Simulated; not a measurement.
## CsBr: distorted cells

These are results of an electronic-structure code, DFT PBEsol, scalar-relativistic, plane waves, PAW, not measurements.

Settings: cutoff 420 eV, Γ-centred mesh 6×6×6 on the computed 2-atom cell, Gaussian smearing of 0.02 eV; no spin polarisation.

Reference cell:

```
Cs Br
1.0
     4.28600    0.00000    0.00000
     0.00000    4.28600    0.00000
     0.00000    0.00000    4.28600
Cs Br
1 1
Direct
  0.00000 0.00000 0.00000
  0.50000 0.50000 0.50000
```

Each variant moves atoms of this cell by the vectors given, if any (Å), and then applies a symmetric strain (tensor components, Cartesian axes). The reference cell isn't relaxed at this level. Energies are per atom at zero smearing, counted from the lowest variant. Pressure is positive in compression.

1. strain (xx yy zz yz xz xy, %) -0.36 -0.36 -1.86 0.00 0.00 0.00; moves: Cs1 (0.000, 0.000, 0.030); Br2 (0.000, 0.000, -0.030)
2. strain (xx yy zz yz xz xy, %) 1.88 -3.47 5.21 0.00 6.00 0.00; moves: Cs1 (0.000, -0.100, 0.000); Br2 (0.000, 0.100, 0.000)
3. strain (xx yy zz yz xz xy, %) -0.13 -0.13 -0.13 0.00 0.00 0.00
4. strain (xx yy zz yz xz xy, %) 2.14 2.14 2.14 0.00 0.00 0.00
5. strain (xx yy zz yz xz xy, %) -3.54 -3.54 -3.54 0.00 0.00 0.00
6. strain (xx yy zz yz xz xy, %) -1.56 -1.56 -1.56 0.00 0.00 0.00
7. strain (xx yy zz yz xz xy, %) 2.60 2.60 2.60 0.00 0.00 0.00
8. strain (xx yy zz yz xz xy, %) 1.12 1.30 0.46 0.41 -0.19 -0.05; moves: Cs1 (-0.001, -0.046, -0.089); Br2 (0.001, 0.046, 0.089)

```json
{"variant": "1", "ΔE (meV/atom)": "0.7", "P (GPa)": "-0.06", "largest force (eV/Å)": "0.05", "gap on mesh (eV)": "4.39", "space group": "P4mm"}
{"variant": "2", "ΔE (meV/atom)": "32.2", "P (GPa)": "-0.40", "largest force (eV/Å)": "0.14", "gap on mesh (eV)": "3.99", "space group": "P2"}
{"variant": "3", "ΔE (meV/atom)": "0.8", "P (GPa)": "-0.40", "largest force (eV/Å)": "0.00", "gap on mesh (eV)": "4.35", "space group": "Pm-3m"}
{"variant": "4", "ΔE (meV/atom)": "14.6", "P (GPa)": "-1.16", "largest force (eV/Å)": "0.00", "gap on mesh (eV)": "4.10", "space group": "Pm-3m"}
{"variant": "5", "ΔE (meV/atom)": "11.7", "P (GPa)": "1.50", "largest force (eV/Å)": "0.00", "gap on mesh (eV)": "4.63", "space group": "Pm-3m"}
{"variant": "6", "ΔE (meV/atom)": "0.0", "P (GPa)": "0.27", "largest force (eV/Å)": "0.00", "gap on mesh (eV)": "4.51", "space group": "Pm-3m"}
{"variant": "7", "ΔE (meV/atom)": "19.0", "P (GPa)": "-1.28", "largest force (eV/Å)": "0.00", "gap on mesh (eV)": "4.06", "space group": "Pm-3m"}
{"variant": "8", "ΔE (meV/atom)": "11.7", "P (GPa)": "-0.64", "largest force (eV/Å)": "0.12", "gap on mesh (eV)": "4.23", "space group": "P1"}
```

Spin-orbit coupling is left out, which matters for the bands of heavy elements.

Cost: 8 timed runs behind this (PBEsol single point; inputs of 2 atoms) took 3.3 to 19 s of wall time each (median 3.8 s), on one thread (processor not recorded). Launch command: `dft run input.yaml --threads 1 --pin off --max-ram 1331MiB --backend cpu --events-out ev --progress --plain --runs-dir out`. The program was a development build.
